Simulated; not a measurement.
TiSi under changes of volume

One of the cells (14.630 Å³/atom); the others are scaled copies at fixed shape and fractional positions:

```
Ti Si
1.0
     1.81618   -2.11762    0.00000
     1.81618    2.11762    0.00000
     0.00000    0.00000    3.80393
Ti Si
1 1
Cartesian
  1.8162 0.0000 0.0000
  0.0000 0.0000 1.9020
```

The cell comes from a database or a generator and needn't be the stable form of this composition.

* Program: an electronic-structure code
* Functional: PBE
* Potentials or basis: NC
* Cutoff: 1155 eV (not typed: the program's choice for these potentials)
* k mesh: 10 × 10 × 7
* Occupations: fermi-dirac, width 0.05 eV
* Spin: no spin polarisation

```csv
volume (Å³/atom),energy over the lowest point (meV/atom),pressure (GPa)
13.752,?,?
14.045,10.88,6.1
14.337,2.66,2.9
14.630,0.00,0.0
14.922,2.38,-2.6
15.215,9.32,-4.9
15.508,20.36,-7.1
```

Q: What does the run at 13.752 Å³/atom give?

A: Energy over the lowest point 25.23 meV/atom; pressure 9.6 GPa.

Worked out: A Birch-Murnaghan fit of order 3 (a polynomial in V^(-2/3)) to the other rows has its minimum at 14.63 Å³/atom with B0 = V·E''(V) = 138 GPa and B' = 4.2 at fixed shape and positions, which overstates the stiffness. It gives 25.34 meV/atom at 13.752 Å³/atom, against the run's 25.23, and -dE/dV = 9.7 GPa, against 9.6.

Energies are extrapolated to zero smearing.

Cost: 7 timed runs behind this (PBE single point; inputs of 2 atoms) took 5.5 to 7.8 s of wall time each (median 5.9 s), on 2 threads of Arm Neoverse V1. Launch command: `dft run input.yaml --threads 2 --pin off --max-ram 5632MiB --backend cpu --events-out ev --progress --plain --runs-dir out`. The hosts were shared, and the program was a development build.
